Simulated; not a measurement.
**ZrS: energy along a strain**

ZrS, Fm-3m, a = 5.250 Å (as given, not relaxed at this level: -2.0 GPa). The structure is a COD entry; whether it is the stable form wasn't checked. The program: r2SCAN, PAW, 500 eV, Γ-centred 16×16×16 mesh on 2 atoms, Gaussian smearing 0.15 eV; no spin polarisation. Cell vectors (Å): 0.000 2.625 2.625; 2.625 0.000 2.625; 2.625 2.625 0.000. The cell is strained by x per cent times the pattern (1 -1 0 0 0 0) in the order xx yy zz yz xz xy (engineering shears), with fractional coordinates held. y is the free energy over the start, V0 = 18.088 Å³/atom. Symmetry makes y even in x.

| x (%) | y (meV/atom) |
| --- | --- |
| -2.00 | ? |
| -1.00 | 2.90 |
| 0.00 | 0.00 |
| 0.25 | 0.18 |
| 0.50 | 0.72 |
| 0.75 | 1.62 |
| 1.25 | 4.54 |
| 1.50 | 6.56 |
| 1.75 | 8.97 |

Question: Fit y = c2 x² + c4 x⁴ to the other rows, get the stiffness along the pattern, and predict the missing energy.

Answer: Least squares on the rows shown. y = 2.880 x² + 0.01591 x⁴. The clamped-ion stiffness p·C·p = 2 × 28.80 eV × 160.2 / 18.088 Å³ = 510 GPa (second derivative at the start, which stands under stress). At x = -2.00 the fit asked for gives 11.77 meV/atom. The run gave 11.76 meV/atom, so the fit is 0.01 meV/atom too high, a small miss on the scale of the series.

The energy rises almost purely quadratically, so rocksalt ZrS resists this shear firmly, with a stiffness of 510 GPa along the pattern. For a cubic crystal that figure is twice the difference C11 − C12, not a single elastic constant. The strain lengthens Zr–S contacts along one axis and shortens them along another while keeping the bond angles at right angles. It therefore works directly against Zr 4d–S 3p σ overlap and short-range repulsion, which probably accounts for most of the resistance, with Zr–Zr d bonding also contributing in this formally d² compound. Reversing the strain merely exchanges the two axes, so the odd anharmonic terms of stretched and compressed bonds cancel, leaving only a weak quartic stiffening.

Holding the fractional coordinates costs nothing here: every atom remains an inversion centre, so the strain exerts no internal force and the clamped-ion value equals the relaxed-ion one. The positive curvature shows stability against this homogeneous distortion only; shear that bends the bond angles and phonons at finite wavevector remain untested.

Cost: 9 of the runs behind this (r2SCAN single point; inputs of 2 atoms) took 21 to 46 s of wall time each (median 22 s), on one thread of AMD EPYC (Zen 3) or Intel Xeon 6975P-C (Granite Rapids). Launch command: `dft run input.yaml --threads 1 --pin off --max-ram 2560MiB --backend cpu --events-out ev --progress --plain --runs-dir out`. The hosts were shared with other jobs. The program was a development build.
